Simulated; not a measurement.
# LaAl2Ge2 (P-3m1): a single-point run

The task is a single-point run on LaAl2Ge2 (P-3m1). The structure is shown as the input types it.

Method: DFT PBE, scalar-relativistic, plane waves, PAW.

1 further run of the same task is left out (it didn't finish).

## Step 1: The structure to begin with

Symmetry: P-3m1, No. 164, trigonal system. Conventional cell: a = 4.322 Å, b = 4.322 Å, c = 7.041 Å, α = 90.00°, β = 90.00°, γ = 120.00°. La (site symmetry -3m) has 6 Ge at 3.14 Å and 6 Al at 3.57 Å as nearest neighbours. Around Al (site symmetry 3m) lie 4 Ge at 2.58 to 2.59 Å. Around Ge (site symmetry 3m) lie 4 Al at 2.58 to 2.59 Å.

As a file:

```cif
data_structure
_symmetry_space_group_name_H-M 'P 1'
_symmetry_Int_Tables_number 1
_cell_length_a 4.3224
_cell_length_b 4.3224
_cell_length_c 7.0415
_cell_angle_alpha 90.000
_cell_angle_beta 90.000
_cell_angle_gamma 120.000
_cell_volume 113.93
loop_
_atom_site_label
_atom_site_type_symbol
_atom_site_fract_x
_atom_site_fract_y
_atom_site_fract_z
_atom_site_occupancy
La1 La 0.00000 0.00000 0.00000 1
Al1 Al 0.33333 0.66667 0.63820 1
Al2 Al 0.66667 0.33333 0.36180 1
Ge1 Ge 0.33333 0.66667 0.27007 1
Ge2 Ge 0.66667 0.33333 0.72993 1
```

## Step 2: Running it

The input, input.yaml:

```yaml
crystal:
  lattice:
    - [4.322417229872, -2.886745914553e-11, 0.0]
    - [-2.161208614911, 3.743323126839, 0.0]
    - [0.0, 0.0, 7.0414872432]
  atoms:
    - { symbol: La, position: [0.0, 0.0, 0.0] }
    - { symbol: Al, position: [0.3333333333333, 0.6666666666667, 0.6382024209] }
    - { symbol: Al, position: [0.6666666666667, 0.3333333333333, 0.3617975791] }
    - { symbol: Ge, position: [0.3333333333333, 0.6666666666667, 0.2700736064] }
    - { symbol: Ge, position: [0.6666666666667, 0.3333333333333, 0.7299263936] }
basis:
  ecutwfc: 420
  ecutrho_ratio: 4
kpoints:
  mp_grid: { grid: [8, 8, 4] }
hamiltonian:
  xc: pbe
scf:
  occupations: { method: gaussian, width: 0.05 }
  mixing: { algorithm: broyden, beta: 1.0, ndim: 1, preconditioner: none }
  max_iter: 75
output:
  forces: true
  stress: true
```

Started as:

```console
$ dft run input.yaml --threads 4 --pin off --max-ram 8192MiB --backend cpu --events-out ev --progress --plain --runs-dir out
```

What happens when this is run?

The run converged and reported no error. Convergence says nothing about whether the input makes sense.

In the input, scf.mixing.algorithm is broyden; scf.mixing.beta is 1.0; scf.mixing.ndim is 1; scf.mixing.preconditioner is none. What could go wrong: mixing too aggressive. Here it converged all the same; such a setting changes the road, not the converged state. Several mixing settings were changed at once, so this run can't tell how much each is to blame.

To check: delete scf.mixing.algorithm, scf.mixing.beta, scf.mixing.ndim and scf.mixing.preconditioner (the default then holds).

Time and hardware: one of the runs behind this, the PBE single point (5 atoms in its input), took 72 s (wall time) on 4 threads of Intel Xeon at 2.5 GHz (Skylake/Cascade Lake), with a peak memory of 0.68 GiB. The host was shared with other jobs. The program was a development build.
